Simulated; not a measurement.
Varying the input for FeCo3

All trials start from this input:

```yaml
crystal:
  lattice:
    - [3.53570262, 0.0, 0.0]
    - [0.0, 3.53570262, 0.0]
    - [0.0, 0.0, 3.53570262]
  atoms:
    - { symbol: Fe, position: [0.0, 0.0, 0.0], spin: 4.0 }
    - { symbol: Co, position: [0.5, 0.5, 0.0], spin: 3.0 }
    - { symbol: Co, position: [0.5, 0.0, 0.5], spin: 3.0 }
    - { symbol: Co, position: [0.0, 0.5, 0.5], spin: 3.0 }
basis:
  ecutwfc: 420
kpoints:
  mp_grid: { grid: [4, 4, 4] }
hamiltonian:
  xc: pbe
scf:
  occupations: { method: gaussian, width: 0.1 }
  lower_state_search: "off"
output:
  forces: true
  stress: true
  eigenvalues: true
  populations: true
magnetization:
  spin_polarized: true
```

Command:

```bash
dft run input.yaml --threads 1 --pin off --max-ram 1331MiB --backend cpu --events-out ev --progress --plain --runs-dir out
```

The run converges in 13 SCF iterations on 10 irreducible k-points: pressure 3.18 GPa, no gap, cell moment 7.84 μB.

The inputs are trials, many of them unsound on purpose. Their numbers show the effect of the settings and aren't properties of the material. Each trial's input is given as a difference from the reference's; energies are extrapolated to zero smearing where there is one, and pressure is positive in compression. Charged cells sit in a uniform background, and their pressures hang on that convention.

Question: Trial 1:

```diff
 crystal:
   atoms:
-    - { symbol: Fe, position: [0.0, 0.0, 0.0], spin: 4.0 }
-    - { symbol: Co, position: [0.5, 0.5, 0.0], spin: 3.0 }
-    - { symbol: Co, position: [0.5, 0.0, 0.5], spin: 3.0 }
-    - { symbol: Co, position: [0.0, 0.5, 0.5], spin: 3.0 }
+    - { symbol: Fe, position: [0.0, 0.0, 0.0], spin: 2.98 }
+    - { symbol: Co, position: [0.5, 0.5, 0.0], spin: 1.96 }
+    - { symbol: Co, position: [0.5, 0.0, 0.5], spin: 1.96 }
+    - { symbol: Co, position: [0.0, 0.5, 0.5], spin: 1.96 }
 basis:
-  ecutwfc: 420
+  ecutwfc: "8 Ha"
 kpoints:
-  mp_grid: { grid: [4, 4, 4] }
+  mp_grid: { grid: [5, 4, 1] }
```

How does this run end?

Answer: The run converges in 21 SCF iterations on 9 irreducible k-points: energy 11.21 eV per atom above the reference, pressure -20.46 GPa (unreliable at so low a cutoff), no gap, cell moment 8.21 μB. It warns that the cutoff lies under the recommended one, 420 eV for these potentials; that the mesh lowers the symmetry.

Question: Trial 2 (atoms moved):

```diff
 crystal:
   atoms:
-    - { symbol: Fe, position: [0.0, 0.0, 0.0], spin: 4.0 }
-    - { symbol: Co, position: [0.5, 0.5, 0.0], spin: 3.0 }
-    - { symbol: Co, position: [0.5, 0.0, 0.5], spin: 3.0 }
-    - { symbol: Co, position: [0.0, 0.5, 0.5], spin: 3.0 }
+    - { symbol: Fe, position: [0.0238665658, -0.0244125593, -0.0231918077], spin: 2.98 }
+    - { symbol: Co, position: [0.5226726129, 0.5235315415, -0.0374709063], spin: 1.96 }
+    - { symbol: Co, position: [0.5008426791, -0.0252502075, 0.5597084643], spin: 1.96 }
+    - { symbol: Co, position: [-0.0446677855, 0.5040177045, 0.482729328], spin: 1.96 }
 kpoints:
-  mp_grid: { grid: [4, 4, 4] }
+  mp_grid: { grid: [2, 2, 2] }
 hamiltonian:
+  dispersion: none
```

What happens?

Answer: The run converges in 25 SCF iterations on 8 irreducible k-points: pressure 12.83 GPa, largest force 3.095 eV/Å, no gap, cell moment 6.91 μB.

Question: Trial 3:

```diff
 crystal:
   atoms:
-    - { symbol: Fe, position: [0.0, 0.0, 0.0], spin: 4.0 }
-    - { symbol: Co, position: [0.5, 0.5, 0.0], spin: 3.0 }
-    - { symbol: Co, position: [0.5, 0.0, 0.5], spin: 3.0 }
-    - { symbol: Co, position: [0.0, 0.5, 0.5], spin: 3.0 }
+    - { symbol: Fe, position: [0.0, 0.0, 0.0] }
+    - { symbol: Co, position: [0.5, 0.5, 0.0] }
+    - { symbol: Co, position: [0.5, 0.0, 0.5] }
+    - { symbol: Co, position: [0.0, 0.5, 0.5] }
 kpoints:
-  mp_grid: { grid: [4, 4, 4] }
+  mp_grid: { kspacing: 0.63 }
 scf:
-  occupations: { method: gaussian, width: 0.1 }
-  lower_state_search: "off"
+  occupations: { method: fermi_dirac, width: "600 K" }
+  eigensolver: { mixed_precision: false }
+  max_iter: 73
 output:
-  populations: true
```

What does the program give?

Answer: The run converges in 16 SCF iterations on 4 irreducible k-points: energy 50.8 meV per atom below the reference, pressure 0.88 GPa, no gap, cell moment 7.36 μB. It warns that no starting moments were given.

Question: Trial 4:

```diff
 crystal:
   lattice:
-    - [3.53570262, 0.0, 0.0]
-    - [0.0, 3.53570262, 0.0]
-    - [0.0, 0.0, 3.53570262]
+    - [3.2393000442, 0.0, 0.0]
+    - [0.0, 3.2393000442, 0.0]
+    - [0.0, 0.0, 3.2393000442]
   atoms:
-    - { symbol: Fe, position: [0.0, 0.0, 0.0], spin: 4.0 }
-    - { symbol: Co, position: [0.5, 0.5, 0.0], spin: 3.0 }
-    - { symbol: Co, position: [0.5, 0.0, 0.5], spin: 3.0 }
-    - { symbol: Co, position: [0.0, 0.5, 0.5], spin: 3.0 }
+    - { symbol: Fe, position: [0.0, 0.0, 0.0] }
+    - { symbol: Co, position: [0.5, 0.5, 0.0] }
+    - { symbol: Co, position: [0.5, 0.0, 0.5] }
+    - { symbol: Co, position: [0.0, 0.5, 0.5] }
 basis:
-  ecutwfc: 420
+  ecutwfc: "20 Ha"
 kpoints:
-  mp_grid: { grid: [4, 4, 4] }
+  mp_grid: { grid: [1, 1, 1] }
 hamiltonian:
-  xc: pbe
+  xc: lda
 scf:
-  lower_state_search: "off"
+  algorithm: fast
+  max_iter: 51
 output:
-  populations: true
 magnetization:
+  initial_magnetization: 5.0
```

What happens?

Answer: The program refuses the input:

```text
Error: YAML parse error: error: line 19 column 14: unknown variant `fast`, expected one of auto, density_mixing, direct_min
```

Next try, with these keys changed back:

```diff
 scf:
-  algorithm: fast
```

The run converges in 33 SCF iterations on 1 irreducible k-point: pressure 119 GPa, no gap, cell moment 10.51 μB.

Question: Trial 5:

```diff
 crystal:
   atoms:
-    - { symbol: Fe, position: [0.0, 0.0, 0.0], spin: 4.0 }
-    - { symbol: Co, position: [0.5, 0.5, 0.0], spin: 3.0 }
-    - { symbol: Co, position: [0.5, 0.0, 0.5], spin: 3.0 }
-    - { symbol: Co, position: [0.0, 0.5, 0.5], spin: 3.0 }
+    - { symbol: Fe, position: [0.0, 0.0, 0.0], spin: 2.98 }
+    - { symbol: Co, position: [0.5, 0.5, 0.0], spin: 1.96 }
+    - { symbol: Co, position: [0.5, 0.0, 0.5], spin: 1.96 }
+    - { symbol: Co, position: [0.0, 0.5, 0.5], spin: 1.96 }
 kpoints:
-  mp_grid: { grid: [4, 4, 4] }
+  mp_grid: { grid: [2, 2, 2], shift: [0.14, 0.47, 0.12] }
 hamiltonian:
-  xc: pbe
+  xc: pw92
 scf:
+  eigensolver: { mixed_precision: false }
+  max_iter: 61
```

What does the program give?

Answer: The run converges in 22 SCF iterations on 8 irreducible k-points: pressure -15.85 GPa, no gap, cell moment 7.21 μB. It warns that the mesh lowers the symmetry.

Question: Trial 6:

```diff
 crystal:
   atoms:
-    - { symbol: Fe, position: [0.0, 0.0, 0.0], spin: 4.0 }
-    - { symbol: Co, position: [0.5, 0.5, 0.0], spin: 3.0 }
-    - { symbol: Co, position: [0.5, 0.0, 0.5], spin: 3.0 }
-    - { symbol: Co, position: [0.0, 0.5, 0.5], spin: 3.0 }
+    - { symbol: Fe, position: [0.0, 0.0, 0.0], spin: 2.98 }
+    - { symbol: Co, position: [0.5, 0.5, 0.0], spin: 1.96 }
+    - { symbol: Co, position: [0.5, 0.0, 0.5], spin: 1.96 }
+    - { symbol: Co, position: [0.0, 0.5, 0.5], spin: 1.96 }
+total_charge: 1
 kpoints:
-  mp_grid: { grid: [4, 4, 4] }
+  mp_grid: { grid: [1, 1, 1] }
 scf:
+  mixing:
+    algorithm: anderson
+    ndim: 12
+    preconditioner: kerker
+    globalisation: backtrack
+  initial_density: { chi_scale: 0, normalization: atom }
+  algorithm: density_mixing
+  max_iter: 69
```

How does this run end?

Answer: The run converges in 48 SCF iterations on 1 irreducible k-point: pressure 41.84 GPa (with the neutralising background of the charged cell), no gap, cell moment 9.74 μB. It warns that the state wasn't tested for a lower one.

Question: Trial 7:

```diff
 crystal:
   atoms:
-    - { symbol: Fe, position: [0.0, 0.0, 0.0], spin: 4.0 }
-    - { symbol: Co, position: [0.5, 0.5, 0.0], spin: 3.0 }
-    - { symbol: Co, position: [0.5, 0.0, 0.5], spin: 3.0 }
-    - { symbol: Co, position: [0.0, 0.5, 0.5], spin: 3.0 }
+    - { symbol: Fe, position: [0.0, 0.0, 0.0], spin: 2.98 }
+    - { symbol: Co, position: [0.5, 0.5, 0.0], spin: 1.96 }
+    - { symbol: Co, position: [0.5, 0.0, 0.5], spin: 1.96 }
+    - { symbol: Co, position: [0.0, 0.5, 0.5], spin: 1.96 }
 hamiltonian:
+  dispersion: d3bj
```

What does the program give?

Answer: The run converges in 17 SCF iterations on 10 irreducible k-points: pressure -2.79 GPa, no gap, cell moment 7.84 μB.

Question: Trial 8:

```diff
 crystal:
   atoms:
-    - { symbol: Fe, position: [0.0, 0.0, 0.0], spin: 4.0 }
-    - { symbol: Co, position: [0.5, 0.5, 0.0], spin: 3.0 }
-    - { symbol: Co, position: [0.5, 0.0, 0.5], spin: 3.0 }
-    - { symbol: Co, position: [0.0, 0.5, 0.5], spin: 3.0 }
+    - { symbol: Fe, position: [0.0, 0.0, 0.0], spin: 2.98 }
+    - { symbol: Co, position: [0.5, 0.5, 0.0], spin: 1.96 }
+    - { symbol: Co, position: [0.5, 0.0, 0.5], spin: 1.96 }
+    - { symbol: Co, position: [0.0, 0.5, 0.5], spin: 1.96 }
 basis:
-  ecutwfc: 420
+  ecutwfc: "26 Ry"
+  ecutrho_ratio: 10
 kpoints:
-  mp_grid: { grid: [4, 4, 4] }
+  mp_grid: { grid: [2, 2, 2], shift: [0.66, 0.85, 0.88] }
 scf:
-  occupations: { method: gaussian, width: 0.1 }
-  lower_state_search: "off"
+  occupations: { method: cold, width: 0.073 }
+  lower_state_search: standard
 output:
+  dos: { method: smearing }
```

What does the program give?

Answer: The run converges in 23 SCF iterations on 8 irreducible k-points: energy 72.4 meV per atom above the reference, pressure 3.07 GPa, no gap, cell moment 7.69 μB. It warns that the cutoff lies under the recommended one, 420 eV for these potentials; that the state wasn't tested for a lower one; that the mesh lowers the symmetry.

Question: Trial 9:

```diff
 crystal:
   atoms:
-    - { symbol: Fe, position: [0.0, 0.0, 0.0], spin: 4.0 }
-    - { symbol: Co, position: [0.5, 0.5, 0.0], spin: 3.0 }
-    - { symbol: Co, position: [0.5, 0.0, 0.5], spin: 3.0 }
-    - { symbol: Co, position: [0.0, 0.5, 0.5], spin: 3.0 }
+    - { symbol: Fe, position: [0.0, 0.0, 0.0], spin: 2.98 }
+    - { symbol: Co, position: [0.5, 0.5, 0.0], spin: 1.96 }
+    - { symbol: Co, position: [0.5, 0.0, 0.5], spin: 1.96 }
+    - { symbol: Co, position: [0.0, 0.5, 0.5], spin: 1.96 }
 basis:
-  ecutwfc: 420
+  ecutwfc: "18 Ha"
 kpoints:
-  mp_grid: { grid: [4, 4, 4] }
+  mp_grid: { kspacing: 0.8 }
 hamiltonian:
+  dispersion: d3bjatm
 scf:
-  occupations: { method: gaussian, width: 0.1 }
+  occupations: { method: tetrahedron }
+  n_extra_bands: 20
+  max_iter: 30
+  convergence: { dr2_threshold: "1e-10 eV" }
```

How does this run end?

Answer: The run converges in 20 SCF iterations on 4 irreducible k-points: pressure -5.92 GPa, no gap, cell moment 7.01 μB. It warns that the printed bands weren't solved further after the SCF; that the state wasn't tested for a lower one; that forces and stress under tetrahedra may miss the energy's slope.

Question: Trial 10:

```diff
 crystal:
   atoms:
-    - { symbol: Fe, position: [0.0, 0.0, 0.0], spin: 4.0 }
-    - { symbol: Co, position: [0.5, 0.5, 0.0], spin: 3.0 }
-    - { symbol: Co, position: [0.5, 0.0, 0.5], spin: 3.0 }
-    - { symbol: Co, position: [0.0, 0.5, 0.5], spin: 3.0 }
+    - { symbol: Fe, position: [0.0, 0.0, 0.0], spin: 2.98 }
+    - { symbol: Co, position: [0.5, 0.5, 0.0], spin: 1.96 }
+    - { symbol: Co, position: [0.5, 0.0, 0.5], spin: 1.96 }
+    - { symbol: Co, position: [0.0, 0.5, 0.5], spin: 1.96 }
 kpoints:
-  mp_grid: { grid: [4, 4, 4] }
+  mp_grid: { grid: [1, 1, 1] }
```

What does the program give?

Answer: The run converges in 16 SCF iterations on 1 irreducible k-point: energy 1.30 eV per atom above the reference, pressure 26.89 GPa, no gap, cell moment 11.00 μB.

Question: Trial 11:

```diff
 crystal:
   atoms:
-    - { symbol: Fe, position: [0.0, 0.0, 0.0], spin: 4.0 }
-    - { symbol: Co, position: [0.5, 0.5, 0.0], spin: 3.0 }
-    - { symbol: Co, position: [0.5, 0.0, 0.5], spin: 3.0 }
-    - { symbol: Co, position: [0.0, 0.5, 0.5], spin: 3.0 }
+    - { symbol: Fe, position: [0.0, 0.0, 0.0], spin: 2.98 }
+    - { symbol: Co, position: [0.5, 0.5, 0.0], spin: 1.96 }
+    - { symbol: Co, position: [0.5, 0.0, 0.5], spin: 1.96 }
+    - { symbol: Co, position: [0.0, 0.5, 0.5], spin: 1.96 }
 hamiltonian:
-  xc: pbe
+  xc: pbesol
 scf:
+  max_iter: 30
+  convergence: { dr2_threshold: "1e-9 eV" }
```

What happens?

Answer: The run converges in 18 SCF iterations on 10 irreducible k-points: pressure -6.60 GPa, no gap, cell moment 7.84 μB. It warns that the SCF threshold is loose for the stress.

Question: Trial 12:

```diff
 crystal:
   atoms:
-    - { symbol: Fe, position: [0.0, 0.0, 0.0], spin: 4.0 }
-    - { symbol: Co, position: [0.5, 0.5, 0.0], spin: 3.0 }
-    - { symbol: Co, position: [0.5, 0.0, 0.5], spin: 3.0 }
-    - { symbol: Co, position: [0.0, 0.5, 0.5], spin: 3.0 }
+    - { symbol: Fe, position: [0.0, 0.0, 0.0], spin: 2.98 }
+    - { symbol: Co, position: [0.5, 0.5, 0.0], spin: 1.96 }
+    - { symbol: Co, position: [0.5, 0.0, 0.5], spin: 1.96 }
+    - { symbol: Co, position: [0.0, 0.5, 0.5], spin: 1.96 }
 kpoints:
-  mp_grid: { grid: [4, 4, 4] }
+  mp_grid: { grid: [3, 1, 1] }
```

What happens?

Answer: The run converges in 19 SCF iterations on 2 irreducible k-points: energy 101 meV per atom below the reference, pressure 7.33 GPa, no gap, cell moment 8.33 μB. It warns that the mesh lowers the symmetry.

Wall time of the runs with 4 atoms in the input, where recorded: PBE single point (8 runs), 2.2 to 17 s each; PBE+D3(BJ)+ATM single point, 6.1 s; PBEsol single point, 7.4 s; PBE+D3(BJ) single point, 8 s; LDA single point (2 runs), 7.7 to 10 s each. They ran on one thread (processor not recorded). This isn't a like-for-like benchmark. The program was a development build.
